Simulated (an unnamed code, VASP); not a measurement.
# One calculation of Li, two programs

```xyz
1
Lattice="-1.7500 1.7500 1.7500 1.7500 -1.7500 1.7500 1.7500 1.7500 -1.7500" Properties=species:S:1:pos:R:3 pbc="T T T"
Li    0.0000    0.0000    0.0000
```

Alike in both runs: task electric field gradients; functional r2SCAN; k mesh 15 × 15 × 15; occupations fermi-dirac, width 0.08 eV; no spin polarisation.

|  | VASP | unnamed code |
| --- | --- | --- |
| version | VASP 6.6.1 | unnamed code |
| potentials or method | VASP PAW PBE potentials, release 64 (Li_sv) | PAW with the unnamed code's default frozen-core files, scalar-relativistic |
| plane-wave cutoff (eV) | 520 | 500 |
| valence electrons in the cell | 3 | 3 |

```tsv
	VASP	unnamed code	unnamed code less VASP
Vzz of the field gradient on the site that differs most (V/Å²)	0.0	0.0	-0.01
```
